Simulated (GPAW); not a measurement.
# CaCd (Pm-3m) in GPAW: convergence with convergence criteria

Aim: find how far convergence criteria must go before the results for CaCd settle, at LDA. This setting moves, with any that are tied to it; all else stays.

Everything below comes from runs of GPAW 26.7.0. Logs are shortened: lines on timing, memory, paths and dates and some standing lists are left out, and cuts for length are marked. The log counts tension as positive stress, the text compression.

### Step 1. The crystal as given

The structure is cubic, space group Pm-3m (No. 221). Conventional cell: a = 3.809 Å, b = 3.809 Å, c = 3.809 Å, α = 90.00°, β = 90.00°, γ = 90.00°. Cd (site symmetry m-3m) has 8 Ca at 3.30 Å as nearest neighbours. Ca (site symmetry m-3m) has 8 Cd at 3.30 Å as nearest neighbours.

The cell comes from a database or a generator and needn't be the stable form of this composition.

### Step 2. With convergence criteria density=0.001 energy=0.01 eigenstates=0.0001

File run.py:

```python
from ase.dft.bandgap import bandgap
from ase.io import read, write
from ase.units import GPa
from gpaw import GPAW, PW

atoms = read('CaCd.xyz')

calc = GPAW(mode=PW(600),
            xc='LDA',
            kpts={'size': (7, 7, 7), 'gamma': True},
            occupations={'name': 'fermi-dirac', 'width': 0.05},
            nbands=20,
            convergence={'density': 0.001, 'energy': 0.01, 'eigenstates': 0.0001},
            maxiter=100,
            txt='gpaw.txt')
atoms.calc = calc
energy = atoms.get_potential_energy()
forces = atoms.get_forces()
stress = atoms.get_stress()
calc.write('gs.gpw')
write('result.traj', atoms)
print(f'Energy: {energy:.6f} eV')
print('Forces (eV/A):')
print(forces.round(4))
print('Stress (GPa):', (stress / GPa).round(3))
print('Fermi level:', round(calc.get_fermi_level(), 4), 'eV')
print(f'Gap: {bandgap(calc)[0]:.4f} eV, direct: {bandgap(calc, direct=True)[0]:.4f} eV')
```

File CaCd.xyz:

```xyz
2
Lattice="3.8092603100 0.0000000000 0.0000000000 0.0000000000 3.8092603100 0.0000000000 0.0000000000 0.0000000000 3.8092603100" Properties=species:S:1:pos:R:3 pbc="T T T"
Cd     1.9046301550      1.9046301550      1.9046301550
Ca     0.0000000000      0.0000000000      0.0000000000
```

Potentials or basis: the program's PAW data sets (release 1.2.1) made for this functional, pw.

On the command line:

```console
> OMP_NUM_THREADS=1 python run.py
```

It took 10 s on 1 thread of Arm Neoverse V1, shared host; peak memory 0.15 GiB.

What came out:

```yaml
Free_energy: -4.8002 eV
Pressure: -3.0 GPa
Band_gap_on_the_k_mesh: none (metal or under the smearing width)
```

### Step 3. With convergence criteria default

Changes to run.py since step 2:

```diff
@@ -12,3 +12,2 @@
             nbands=20,
-            convergence={'density': 0.001, 'energy': 0.01, 'eigenstates': 0.0001},
             maxiter=100,
```

CaCd.xyz is that of step 2.

Potentials or basis: the program's PAW data sets (release 1.2.1) made for this functional, pw.

On the command line:

```console
> OMP_NUM_THREADS=1 python run.py
```

Wall time 13 s (1 thread of Arm Neoverse V1, shared host); peak memory 0.16 GiB.

It converged, with:

```yaml
Free_energy: -4.8002 eV
Pressure: -3.0 GPa
Band_gap_on_the_k_mesh: none (metal or under the smearing width)
```

### Step 4. With convergence criteria density=1e-05 energy=1e-05

Changes to run.py since step 3:

```diff
@@ -12,2 +12,3 @@
             nbands=20,
+            convergence={'density': 1e-05, 'energy': 1e-05},
             maxiter=100,
```

CaCd.xyz is that of step 3.

On the command line:

```console
> OMP_NUM_THREADS=1 python run.py
```

Run time: 14 s. Hardware: 1 thread of Arm Neoverse V1, shared host; peak memory 0.15 GiB.

Results (log left out):

| Item | Value |
| --- | --- |
| Free energy | -4.8002 eV |
| Pressure | -3.0 GPa |
| Band gap on the k mesh | none (metal or under the smearing width) |

### Step 5. With convergence criteria density=1e-05 forces=0.0001

Changes to run.py since step 4:

```diff
@@ -12,3 +12,3 @@
             nbands=20,
-            convergence={'density': 1e-05, 'energy': 1e-05},
+            convergence={'density': 1e-05, 'forces': 0.0001},
             maxiter=100,
```

CaCd.xyz is that of step 4.

On the command line:

```console
> OMP_NUM_THREADS=1 python run.py
```

It took 15 s on 1 thread of Arm Neoverse V1, shared host; peak memory 0.15 GiB.

It converged, with:

```
Free energy            : -4.8002 eV
Pressure               : -3.0 GPa
Band gap on the k mesh : none (metal or under the smearing width)
```

### Step 6. With convergence criteria density=1e-06 energy=1e-06 eigenstates=1e-10

Changes to run.py since step 5:

```diff
@@ -12,3 +12,3 @@
             nbands=20,
-            convergence={'density': 1e-05, 'forces': 0.0001},
+            convergence={'density': 1e-06, 'energy': 1e-06, 'eigenstates': 1e-10},
             maxiter=100,
```

CaCd.xyz is that of step 5.

Potentials or basis: the program's PAW data sets (release 1.2.1) made for this functional, pw.

On the command line:

```console
> OMP_NUM_THREADS=1 python run.py
```

gpaw.txt:

```text
__  _  _
 | _ |_)|_||  |
 |__||  | ||/\| - 26.7.0

Input parameters:
  mode=PW(ecut=600.0),
  convergence={'density': 1e-06, 'energy': 1e-06, 'eigenstates': 1e-10},
  kpts=MonkhorstPack(size=(7, 7, 7), gamma=True),
  maxiter=100,
  nbands=20,
  occupations=Occupations(name='fermi-dirac', width=0.05),
  xc=XC(name='LDA')

Diagonalizing LCAO Hamiltonian
Converting LCAO to pw mode
   .--------.
  /|        |
 * |        |
 | |        |
 | |   Cd   |
 | .--------.
 |/        /
 Ca-------*

Atoms  # Å, Bohr magnetons
|   | symbol |        x |        y |        z |    initial magnetic moments |
|---|--------|----------|----------|----------|-----------------------------|
| 0 |     Cd | 1.904630 | 1.904630 | 1.904630 | ( 0.0000,  0.0000,  0.0000) |
| 1 |     Ca | 0.000000 | 0.000000 | 0.000000 | ( 0.0000,  0.0000,  0.0000) |

Unit cell  # Å
| periodic |        x |        y |        z |  lengths |    angles |
|----------|----------|----------|----------|----------|-----------|
|      yes | 3.809260 | 0.000000 | 0.000000 | 3.809260 | 90.000000 |
|      yes | 0.000000 | 3.809260 | 0.000000 | 3.809260 | 90.000000 |
|      yes | 0.000000 | 0.000000 | 3.809260 | 3.809260 | 90.000000 |

Number of symmetries: 48
Symmetry operations  # r_c * U_cc + t_c -> r_c
|    | kind |            matrix            |
|----|------|------------------------------|
|  0 |  E   |  1, 0, 0,  0, 1, 0,  0, 0, 1 |
|  1 |  σ   |  1, 0, 0,  0, 1, 0,  0, 0,-1 |
|  2 |  σ   |  1, 0, 0,  0, 0, 1,  0, 1, 0 |
|  3 |  C4  |  1, 0, 0,  0, 0, 1,  0,-1, 0 |
|  4 |  C4  |  1, 0, 0,  0, 0,-1,  0, 1, 0 |
|  5 |  σ   |  1, 0, 0,  0, 0,-1,  0,-1, 0 |
|  6 |  σ   |  1, 0, 0,  0,-1, 0,  0, 0, 1 |
|  7 |  C2  |  1, 0, 0,  0,-1, 0,  0, 0,-1 |
|  8 |  σ   |  0, 1, 0,  1, 0, 0,  0, 0, 1 |
|  9 |  C2  |  0, 1, 0,  1, 0, 0,  0, 0,-1 |
| 10 |  C3  |  0, 1, 0,  0, 0, 1,  1, 0, 0 |
| 11 |  S6  |  0, 1, 0,  0, 0, 1, -1, 0, 0 |
| 12 |  S6  |  0, 1, 0,  0, 0,-1,  1, 0, 0 |
| 13 |  C3  |  0, 1, 0,  0, 0,-1, -1, 0, 0 |
| 14 |  C4  |  0, 1, 0, -1, 0, 0,  0, 0, 1 |
| 15 |  S4  |  0, 1, 0, -1, 0, 0,  0, 0,-1 |
| 16 |  C3  |  0, 0, 1,  1, 0, 0,  0, 1, 0 |
| 17 |  S6  |  0, 0, 1,  1, 0, 0,  0,-1, 0 |
| 18 |  σ   |  0, 0, 1,  0, 1, 0,  1, 0, 0 |
| 19 |  C4  |  0, 0, 1,  0, 1, 0, -1, 0, 0 |
| 20 |  C2  |  0, 0, 1,  0,-1, 0,  1, 0, 0 |
| 21 |  S4  |  0, 0, 1,  0,-1, 0, -1, 0, 0 |
| 22 |  S6  |  0, 0, 1, -1, 0, 0,  0, 1, 0 |
| 23 |  C3  |  0, 0, 1, -1, 0, 0,  0,-1, 0 |
| 24 |  S6  |  0, 0,-1,  1, 0, 0,  0, 1, 0 |
| 25 |  C3  |  0, 0,-1,  1, 0, 0,  0,-1, 0 |
| 26 |  C4  |  0, 0,-1,  0, 1, 0,  1, 0, 0 |
| 27 |  σ   |  0, 0,-1,  0, 1, 0, -1, 0, 0 |
| 28 |  S4  |  0, 0,-1,  0,-1, 0,  1, 0, 0 |
| 29 |  C2  |  0, 0,-1,  0,-1, 0, -1, 0, 0 |
| 30 |  C3  |  0, 0,-1, -1, 0, 0,  0, 1, 0 |
| 31 |  S6  |  0, 0,-1, -1, 0, 0,  0,-1, 0 |
| 32 |  C4  |  0,-1, 0,  1, 0, 0,  0, 0, 1 |
| 33 |  S4  |  0,-1, 0,  1, 0, 0,  0, 0,-1 |
| 34 |  S6  |  0,-1, 0,  0, 0, 1,  1, 0, 0 |
| 35 |  C3  |  0,-1, 0,  0, 0, 1, -1, 0, 0 |
| 36 |  C3  |  0,-1, 0,  0, 0,-1,  1, 0, 0 |
| 37 |  S6  |  0,-1, 0,  0, 0,-1, -1, 0, 0 |
| 38 |  σ   |  0,-1, 0, -1, 0, 0,  0, 0, 1 |
| 39 |  C2  |  0,-1, 0, -1, 0, 0,  0, 0,-1 |
| 40 |  σ   | -1, 0, 0,  0, 1, 0,  0, 0, 1 |
| 41 |  C2  | -1, 0, 0,  0, 1, 0,  0, 0,-1 |
| 42 |  C2  | -1, 0, 0,  0, 0, 1,  0, 1, 0 |
| 43 |  S4  | -1, 0, 0,  0, 0, 1,  0,-1, 0 |
| 44 |  S4  | -1, 0, 0,  0, 0,-1,  0, 1, 0 |
| 45 |  C2  | -1, 0, 0,  0, 0,-1,  0,-1, 0 |
| 46 |  C2  | -1, 0, 0,  0,-1, 0,  0, 0, 1 |
| 47 |  i   | -1, 0, 0,  0,-1, 0,  0, 0,-1 |

BZ-sampling:
  Number of BZ points: 343
  Number of IBZ points: 20

  Monkhorst-Pack size: [7, 7, 7]
  Monkhorst-Pack shift: [0, 0, 0]

K-points  # in reciprocal-cell coordinates
|     |                                coordinates |     weight |
|-----|--------------------------------------------|------------|
|   0 | (  0.00000000,   0.00000000,   0.00000000) | 0.00291545 |
|   1 | (  0.14285714,   0.00000000,   0.00000000) | 0.01749271 |
|   2 | (  0.14285714,   0.14285714,   0.00000000) | 0.03498542 |
|   3 | (  0.14285714,   0.14285714,   0.14285714) | 0.02332362 |
|   4 | (  0.28571429,   0.00000000,   0.00000000) | 0.01749271 |
|   5 | (  0.28571429,   0.14285714,   0.00000000) | 0.06997085 |
|   6 | (  0.28571429,   0.14285714,   0.14285714) | 0.06997085 |
|   7 | (  0.28571429,   0.28571429,   0.00000000) | 0.03498542 |
|   8 | (  0.28571429,   0.28571429,   0.14285714) | 0.06997085 |
|   9 | (  0.28571429,   0.28571429,   0.28571429) | 0.02332362 |
| ... |                                            |            |
|  19 | (  0.42857143,   0.42857143,   0.42857143) | 0.02332362 |

Plane wave coefficients: 1861
Cutoff: 600.0 eV

Spin-components: 1 (collinear spins)
Bands:           20
Projectors:      11
Spin-degeneracy: 2
Datatype:        complex128

Parallelization:
  kpt:    1
  domain: 1
  band:   1

Density:
  Valence electrons: 22.0
  Components: 1
  Grid points: [24 24 24]
  Charge: 0.0  # |e|

Potential:
  Grid points: [24 24 24]

species:
  Cd:
    name:    Cadmium
    Z:       48.0
    valence: 12
    core:    36
    charge:  0.0  # [|e|]
    compensation charges:
      type: gauss
      rc: 0.38  # [Å]
      lmax: 2
    cutoffs:
      filter: 2.12  # [Å]
      core: 2.62  # [Å]
    projectors
    | kind |    occ | energy [eV] | rcut [Å] |
    |------|--------|-------------|----------|
    |   5s |  2.000 |      -5.950 |    1.191 |
    |   5p |  0.000 |      -1.328 |    1.228 |
    |   4d | 10.000 |     -11.904 |    1.164 |
    |    s |        |      21.261 |    1.191 |
    |    p |        |      25.883 |    1.228 |
    |    d |        |      15.307 |    1.164 |

    Using partial waves for Cd as LCAO basis

  Ca:
    name:    Calcium
    Z:       20.0
    valence: 10
    core:    10
    charge:  0.0  # [|e|]
    compensation charges:
      type: gauss
      rc: 0.37  # [Å]
      lmax: 2
    cutoffs:
      filter: 2.10  # [Å]
      core: 1.17  # [Å]
    projectors
    | kind |    occ | energy [eV] | rcut [Å] |
    |------|--------|-------------|----------|
    |   3s |  2.000 |     -46.826 |    1.175 |
    |   4s |  2.000 |      -3.864 |    1.175 |
    |   3p |  6.000 |     -27.986 |    1.154 |
    |    p |        |      -0.774 |    1.154 |
    |    d |        |       0.000 |    0.937 |

    Using partial waves for Ca as LCAO basis

Reference energy: -170502.379506  # eV

eigensolver:
  PPCG
  Converge bands: occupied
  niter=2

density mixing:
  MSR1-Mixer
  Pratt-step length: 0.05
  Maximum mixing coefficient: 0.75
  Old densities: 10
  SVD Regularization: 0.005
  Good broyden scale: 1.0
  Trust region scale: 1.0
  Backstep threshold: 4.0
  History deletion threshold: 6.0
  Fourier metric: weight=20.0, sigma=0.015

occupation numbers:
  Fermi-Dirac:
    width: 0.0500  # eV

poisson solver:
  ecut: 4800.0  # eV

xc functional:
  name: None

convergence criteria:
- Maximum integral of absolute [dens]ity change: 1e-06 electrons / valence electron
- Maximum [total energy] change in last 3 cyles: 1e-06 eV / valence electron
- Maximum integral of absolute [eigenst]ate change: 1e-10 eV^2 / valence electron
maximum number of iterations: 100

SCF iterations
|iter     | |      energy | eigst |  dens |
|---------|-|-------------|-------|-------|
|iter:   1| |   -4.950039 | +0.11 |       |
|iter:   2| |   -4.969428 | -1.65 | -1.42 |
|iter:   3| |   -4.844217 | -1.50 | -1.46 |
|iter:   4| |   -4.798591 | -2.94 | -1.85 |
|iter:   5| |   -4.797340 | -4.05 | -2.15 |
|iter:   6| |   -4.797330 | -5.13 | -2.61 |
|iter:   7| |   -4.797329c| -6.54 | -3.68 |
|iter:   8| |   -4.797329c| -7.64 | -4.22 |
|iter:   9| |   -4.797329c| -9.16 | -4.99 |
|iter:  10| |   -4.797329c|-10.06c| -5.45 |
|iter:  11| |   -4.797329c|-10.97c| -6.54c|

Converged in 11 steps
Energy contributions relative to reference atoms: (reference = -170502.379506)

Energy contributions:
  Kinetic:           0.211743
  Coulomb:           3.189681
  Zero:             -0.430039
  External:          0.000000
  Xc:               -7.765856
  Entropy:          -0.005715
  Spinorbit:         0.000000
  ----------------------------
  Free energy:      -4.800187
  Extrapolated:     -4.797329

dipole moment: (-12.616312, -12.616312, -12.616312)  # |e|*Ang

Fermi level: 5.116
Eigenvalues  # (at kpt = [0.000, 0.000, 0.000])
| band index |      eig [eV] | occ [0-2] |
|------------|---------------|-----------|
|          0 |       -35.739 |     2.000 |
|        ... |               |           |
|          2 |       -16.979 |     2.000 |
|          3 |       -16.979 |     2.000 |
|          4 |        -3.409 |     2.000 |
|          5 |        -3.409 |     2.000 |
|          6 |        -3.169 |     2.000 |
|          7 |        -3.169 |     2.000 |
[... 8 lines left out ...]
|         16 |         9.450 |     0.000 |
|         17 |         9.450 |     0.000 |
|        ... |               |           |
|         19 |        15.552 |     0.000 |

No gap
No difference between direct/indirect transitions

Forces  # eV/Ang
|        x |        y |        z |
|----------|----------|----------|
| -0.00000 | -0.00000 | -0.00000 |  # Cd   0
|  0.00000 |  0.00000 | -0.00000 |  # Ca   1

Stress tensor  # eV/Ang^3
|        x |        y |        z |
|----------|----------|----------|
| 0.018597 | 0.000000 | 0.000000 |
| 0.000000 | 0.018597 | 0.000000 |
| 0.000000 | 0.000000 | 0.018597 |

# Writing to gs.gpw (mode='')
```

Wall time 16 s (1 thread of Arm Neoverse V1, shared host); peak memory 0.15 GiB.

Results:

* Free energy: -4.8002 eV
* Pressure: -3.0 GPa
* Band gap on the k mesh: none (metal or under the smearing width)

### Step 7. The series at a glance

```
                        convergence criteria  energy less the tightest run, at zero smearing (meV/atom)  SCF cycles  CPU time (s)  peak memory (GiB)
density=0.001 energy=0.01 eigenstates=0.0001                                                       0.00           7            10               0.15
                                     default                                                       0.00           8            13               0.16
                  density=1e-05 energy=1e-05                                                       0.00          10            14               0.15
                 density=1e-05 forces=0.0001                                                       0.00          11            15               0.15
density=1e-06 energy=1e-06 eigenstates=1e-10                                                       0.00          11            16               0.15
```

Against the tightest run, the energy stays within 1 meV/atom from density=0.001 energy=0.01 eigenstates=0.0001 on. The tightest run that finished is the yardstick and may itself not be fully converged.
